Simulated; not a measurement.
AlH3O3: ¹⁷O NMR of the central transition

Cell: an entry of the Crystallography Open Database (COD; perhaps a calculated or model structure), ions relaxed with PBE at fixed cell.

```cif
data_AlH3O3
_symmetry_space_group_name_H-M 'P2_12_12_1'
_symmetry_Int_Tables_number 19
_cell_length_a 5.0635
_cell_length_b 5.1397
_cell_length_c 7.2556
_cell_angle_alpha 90.000
_cell_angle_beta 90.000
_cell_angle_gamma 90.000
loop_
_atom_site_label
_atom_site_type_symbol
_atom_site_symmetry_multiplicity
_atom_site_Wyckoff_symbol
_atom_site_fract_x
_atom_site_fract_y
_atom_site_fract_z
Al Al 4 a 0.7518 0.4997 0.0004
H5 H 4 a 0.4649 0.7975 0.2533
H9 H 4 a 0.2860 0.5417 0.5203
H13 H 4 a 0.9196 0.8310 0.2014
O17 O 4 a 0.3674 0.9631 0.2501
O21 O 4 a 0.9154 0.8217 0.4409
O25 O 4 a 0.9264 0.8193 0.0641
```

One atom of each set is listed.

Computed with an electronic-structure code: DFT, PBE, plane waves and PAW, scalar-relativistic, 420 eV cutoff, Γ-centred 5×5×4 k-points, Fermi–Dirac smearing 0.02 eV.

¹⁷O has I = 5/2 and Q = -25.58 mb (Pyykkö 2018); at 14.1 T its Larmor frequency is ν₀ = 81.4 MHz. Only the quadrupole interaction is simulated: positions count from each site's isotropic chemical shift, and shift anisotropy, dipolar and J coupling are left out.

Problem. Simulate the second-order pattern (static powder, Gaussian broadening 2 kHz) of site O17 (1 H at 0.98 Å, 2 Al at 1.92 Å; also 1 H at 1.92 Å).

Solution. The calculation gives C_Q = -6.36 MHz and η = 0.85, so ν_Q = 0.953 MHz and the centre of gravity lies at -45.3 ppm (-3.69 kHz).

(offset (kHz), height): (-19.85, 2), (-18.52, 13), (-17.20, 28), (-15.87, 33), (-14.54, 35), (-13.21, 37), (-11.88, 39), (-10.55, 41), (-9.22, 44), (-7.89, 48), (-6.57, 52), (-5.24, 59), (-3.91, 68), (-2.58, 85), (-1.25, 99), (0.08, 100), (1.41, 97), (2.74, 66), (4.06, 41), (5.39, 33), (6.72, 30), (8.05, 25), (9.38, 11), (10.71, 1)

The relaxation (6 steps) took 2.7 min of wall time (2.7 min of CPU time) and 0.61 GiB at its peak, on 1 thread of Arm Neoverse V2 (aarch64; 8 cores open to the job, memory cap 3.0 GiB, no GPU), a shared host with a load of 0.8 a core.
